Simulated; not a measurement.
The system is Zr.

```
Zr
1.0
     3.23200    0.00000    0.00000
    -1.61600    2.79899    0.00000
     0.00000    0.00000    5.14700
Zr
2
Direct
  0.66667 0.33333 0.75000
  0.33333 0.66667 0.25000
```

Base run:

| Item | Value |
| --- | --- |
| Program | unnamed code |
| Functional | r2SCAN |
| Potentials or basis | all-electron LAPW, scalar-relativistic |
| Cutoff | 174 eV |
| Density cutoff | 696 eV |
| Basis error allowed | 0.001 eV/atom |
| k mesh | 9 × 9 × 5 |
| Occupations | fermi-dirac, width 0.05 eV |
| Spin | no spin polarisation |

Its results: pressure 0.9 GPa.

After a change of settings the same cell gave: pressure 2.1 GPa. Which change was it?
A. functional from r2SCAN to PBEsol
B. functional from r2SCAN to PBE; occupations from fermi-dirac, width 0.05 eV to gaussian, width 0.011 eV
C. functional from r2SCAN to PBEsol; potentials or basis from all-electron LAPW, scalar-relativistic to all-electron LAPW, inner shells corrected to Dirac's equation
D. functional from r2SCAN to revPBE

D.

Not every run made on this cell is shown here.

Timing: 16 timed runs behind this (inputs of 2 atoms) needed 3.8 to 13 s of wall time each (median 8.1 s), on one thread of various AMD EPYC, Arm Neoverse and Intel Xeon processors. Of these: PBEsol single point, 7.1 s; r2SCAN band structure, 13 s. This isn't a like-for-like benchmark. The hosts were shared, and the program was a development build.
